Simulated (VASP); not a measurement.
# ZrPbO3 (Pm-3m) in VASP: further runs, part 2 of 2

VASP 6.6.1. The steps go on from the part before.

### Step 5. Single point, PBE

File INCAR:

```
SYSTEM = ZrPbO3
  PREC = Accurate
  ENCUT = 450
  EDIFF = 1E-4
  ISMEAR = 0
  SIGMA = 0.05
  LREAL = .FALSE.
  LASPH = .TRUE.
  NELM = 100
  ALGO = Normal
  ISIF = 2
  LWAVE = .FALSE.
  LCHARG = .FALSE.
  GGA = PE
  ADDGRID = .FALSE.
```

File KPOINTS:

```
regular mesh
0
G
  5 5 5
  0 0 0
```

File POSCAR:

```
ZrPbO3
1.0
    4.2089330000      0.0000000000      0.0000000000
    0.0000000000      4.2089330000      0.0000000000
    0.0000000000      0.0000000000      4.2089330000
Pb Zr O
1 1 3
Direct
    0.4772510000      0.4813040000      0.5098640000
   -0.0003880000     -0.0291660000     -0.0014930000
    0.0280190000      0.4984680000      0.0064010000
    0.0267590000     -0.0067530000      0.4884570000
    0.4930280000     -0.0104420000      0.0017750000
```

Started as:

```sh
$ cat potpaw_PBE.64/Pb_d/POTCAR potpaw_PBE.64/Zr_sv/POTCAR potpaw_PBE.64/O/POTCAR > POTCAR
$ mpirun -np 1 vasp_std > vasp.out
```

The run converged, but some of its settings lie outside the range that counts as converged, so its numbers aren't taken as properties of the crystal.

Results:

* Free energy: -39.1337 eV
* Largest force: 1.088 eV/Å
* Band gap on the k mesh: 2.73 eV, indirect (least direct gap 3.04 eV)

Caveat: the cutoff is under 1.25 times the usual one of these potentials, so pressure, stress and relaxed cells hold a basis-set (Pulay) error; spin-orbit coupling is left out, which as a rule narrows the gap of such compounds by several tenths of an eV; an odd mesh through Γ misses points on the zone boundary, where band edges often lie.

### Step 6. Single point, PBE

INCAR, as its differences from that of step 5:

```diff
@@ -3,3 +3,3 @@
   ENCUT = 450
-  EDIFF = 1E-4
+  EDIFF = 1E-5
   ISMEAR = 0
```

KPOINTS is that of step 5.

File POSCAR:

```
ZrPbO3
1.0
    4.2089330000      0.0000000000      0.0000000000
    0.0000000000      4.2089330000      0.0000000000
    0.0000000000      0.0000000000      4.2089330000
Pb Zr O
1 1 3
Direct
    0.5000000000      0.5000000000      0.5000000000
    0.0000000000      0.0000000000      0.0000000000
    0.0000000000      0.5000000000      0.0000000000
    0.0000000000      0.0000000000      0.5000000000
    0.5000000000      0.0000000000      0.0000000000
```

Potentials or basis: VASP PAW PBE potentials, release 64 (Pb_d, Zr_sv, O).

Started as:

```sh
$ cat potpaw_PBE.64/Pb_d/POTCAR potpaw_PBE.64/Zr_sv/POTCAR potpaw_PBE.64/O/POTCAR > POTCAR
$ mpirun -np 1 vasp_std > vasp.out
```

OUTCAR:

```text
SYSTEM = ZrPbO3
   PREC = Accurate
   ENCUT = 450
   EDIFF = 1E-5
   ISMEAR = 0
   LREAL = .FALSE.
   LASPH = .TRUE.
   NELM = 100
   ISIF = 2
   GGA = PE

 Found     10 irreducible k-points:

 Following reciprocal coordinates:
            Coordinates               Weight
  0.000000  0.000000  0.000000      1.000000
  0.200000  0.000000  0.000000      6.000000
  0.400000  0.000000  0.000000      6.000000
  0.200000  0.200000  0.000000     12.000000
[... 250 lines left out ...]

 [... further k-points ...]
[... 5 lines left out ...]
  --------------------------------------------------------------------------------------
  -------------------------------------------------------------------------------------
  Total       -1.4795806     -1.4795806     -1.4795806      0.0000000      0.0000000      0.0000000
  in kB      -31.7931218    -31.7931218    -31.7931218      0.0000000      0.0000000      0.0000000
  external PRESSURE =     -31.7931218 kB  Pullay stress =       0.0000000 kB

 VOLUME and BASIS-vectors are now :
 -----------------------------------------------------------------------------
  energy-cutoff  :      450.00
  volume of cell :       74.56
      direct lattice vectors                 reciprocal lattice vectors
     4.208933000  0.000000000  0.000000000     0.237589907  0.000000000  0.000000000
     0.000000000  4.208933000  0.000000000     0.000000000  0.237589907  0.000000000
     0.000000000  0.000000000  4.208933000     0.000000000  0.000000000  0.237589907

 POSITION                                       TOTAL-FORCE (eV/Angst)
 -----------------------------------------------------------------------------------
      2.10447      2.10447      2.10447         0.000000      0.000000      0.000000
      0.00000      0.00000      0.00000         0.000000      0.000000      0.000000
      0.00000      2.10447      0.00000         0.000000      0.000000      0.000000
      0.00000      0.00000      2.10447         0.000000      0.000000      0.000000
      2.10447      0.00000      0.00000         0.000000      0.000000      0.000000
 -----------------------------------------------------------------------------------
    total drift:                                0.000000     -0.000000      0.000000

  FREE ENERGIE OF THE ION-ELECTRON SYSTEM (eV)
  ---------------------------------------------------
  free  energy   TOTEN  =       -39.2008096171 eV

  energy  without entropy=      -39.2008096171  energy(sigma->0) =      -39.20080962
```

OSZICAR:

```text
N       E                     dE             d eps       ncg     rms          rms(c)
DAV:   1     0.529997794408E+03    0.53000E+03   -0.21907E+04   520   0.176E+03
DAV:   2     0.810296872138E+01   -0.52189E+03   -0.50957E+03   618   0.487E+02
DAV:   3    -0.448803249081E+02   -0.52983E+02   -0.51812E+02   634   0.168E+02
DAV:   4    -0.478235631276E+02   -0.29432E+01   -0.29382E+01   920   0.361E+01
DAV:   5    -0.478741633585E+02   -0.50600E-01   -0.50546E-01   652   0.380E+00    0.278E+01
DAV:   6    -0.394193200306E+02    0.84548E+01   -0.54582E+01   650   0.464E+01    0.119E+01
DAV:   7    -0.392644559763E+02    0.15486E+00   -0.40076E+00   706   0.124E+01    0.744E+00
DAV:   8    -0.392039321594E+02    0.60524E-01   -0.45980E-01   770   0.655E+00    0.711E-01
DAV:   9    -0.391999005149E+02    0.40316E-02   -0.97112E-02   766   0.226E+00    0.385E-01
DAV:  10    -0.392006418781E+02   -0.74136E-03   -0.92728E-03   804   0.107E+00    0.169E-01
DAV:  11    -0.392008195710E+02   -0.17769E-03   -0.67559E-04   704   0.234E-01    0.472E-02
DAV:  12    -0.392008096171E+02    0.99539E-05   -0.52514E-05   658   0.619E-02
   1 F= -.39200810E+02 E0= -.39200810E+02  d E =-.800667E-23
```

stdout:

```text
POSCAR found type information on POSCAR PbZrO
 POSCAR found :  3 types and       5 ions
 scaLAPACK will be used
 LDA part: xc-table for (Slater+PW92), standard interpolation
 POSCAR, INCAR and KPOINTS ok, starting setup
 FFT: planning ... GRIDC
 FFT: planning ... GRID_SOFT
 FFT: planning ... GRID
 WAVECAR not read
 entering main loop
```

These settings aren't checked as converged: the numbers below hold their error.

Results:

- Free energy: -39.2008 eV
- Band gap on the k mesh: 2.78 eV, indirect (least direct gap 3.06 eV)

Caveat: the cutoff is under 1.25 times the usual one of these potentials, so pressure, stress and relaxed cells hold a basis-set (Pulay) error; spin-orbit coupling is left out, which as a rule narrows the gap of such compounds by several tenths of an eV; an odd mesh through Γ misses points on the zone boundary, where band edges often lie.
